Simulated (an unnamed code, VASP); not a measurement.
## Two plane-wave programs on ZnO (zincite)

Contents of INCAR:

```
ALGO     = Normal         # electronic algorithm
EDIFF    = 1E-7           # SCF threshold, eV
EDIFFG   = -0.01          # ionic threshold
ENCUT    = 600            # plane-wave cutoff, eV
GGA      = PE             # functional
IBRION   = 2              # ionic algorithm
ISIF     = 3              # what is computed and relaxed
ISMEAR   = -1             # smearing method
IVDW     = 12             # dispersion correction
LASPH    = True           # aspherical terms in the spheres
LCHARG   = False          # write CHGCAR
LREAL    = False          # projectors in reciprocal space
LWAVE    = False          # write WAVECAR
NELM     = 80             # most SCF steps
NSW      = 60             # ionic steps
PREC     = Accurate       # precision mode
SIGMA    = 0.05           # smearing width, eV
```

KPOINTS

```
k-points
0
Gamma
  9 9 5
```

File POSCAR:

```
ZnO
1.0
    3.2493080000      0.0000000000      0.0000000000
   -1.6246540000      2.8139832727      0.0000000000
    0.0000000000      0.0000000000      5.2057090000
Zn O
2 2
Direct
    0.6666666667      0.3333333333      0.0000000000
    0.3333333333      0.6666666667      0.5000000000
    0.3333333333      0.6666666667      0.8790100000
    0.6666666667      0.3333333333      0.3790100000
```

File input.yaml:

```yaml
crystal:
  lattice:
    - [3.249308, 0.0, 0.0]
    - [-1.624654, 2.8139832727, 0.0]
    - [0.0, 0.0, 5.205709]
  atoms:
    - { symbol: Zn, position: [0.6666666667, 0.3333333333, 0.0] }
    - { symbol: Zn, position: [0.3333333333, 0.6666666667, 0.5] }
    - { symbol: O, position: [0.3333333333, 0.6666666667, 0.87901] }
    - { symbol: O, position: [0.6666666667, 0.3333333333, 0.37901] }
hamiltonian:
  xc: pbe
  pseudopotentials: { kind: paw }
  dispersion: d3bj
kpoints:
  mp_grid: { grid: [9, 9, 5] }
scf:
  occupations: { method: fermi_dirac, width: 0.05 }
output:
  forces: true
  stress: true
relax:
  f_tol: 0.01
  max_steps: 40
  cell: { stress_tol: 0.05 }
```

Alike in both runs: task relaxation of cell and atoms; functional PBE; dispersion D3(BJ); k mesh 9 × 9 × 5; occupations fermi-dirac, width 0.05 eV; no spin polarisation.

|  | VASP | unnamed code |
| --- | --- | --- |
| version | VASP 6.6.1 | unnamed code |
| potentials or method | VASP PAW PBE potentials, release 64 (Zn, O) | unnamed-code PAW |
| plane-wave cutoff (eV) | 600 | 420 |
| valence electrons in the cell | 36 | 36 |

|  | VASP | unnamed code | unnamed code less VASP |
| --- | --- | --- | --- |
| relaxed volume (Å³/atom) | 12.12 | 12.06 | -0.069 |
| relaxed cell length with the largest relative difference (Å) | 3.263 | 3.255 | -0.0078 |
| energy change over the relaxation (meV/atom) | -2 | -1 | +1.0 |

Caveats: odd divisions of the mesh miss points on the zone boundary, where band edges often lie, so the gap on the mesh can be too wide (unnamed code); the plane-wave basis is chosen anew once the cell has moved, so the energies of steps on either side of that aren't comparable (unnamed code); the pressure holds a Pulay correction of +0.7 GPa for the finite cutoff (unnamed code). As with any semilocal functional, this PBE gap is likely too small. Zero-point motion and thermal expansion aren't in these numbers.

Cost of the runs:

- unnamed code: 23 s of wall time on 2 threads of an Intel Xeon at 2.5 GHz (Skylake/Cascade Lake), started by `dft run input.yaml --threads 2 --pin off --max-ram 5632MiB --backend cpu --events-out ev --progress --plain --runs-dir out`.

Each time is that of a single run on a shared host, so it is rough. The unnamed code's time covers its whole relaxation, of 7 steps. The unnamed code was a development build.
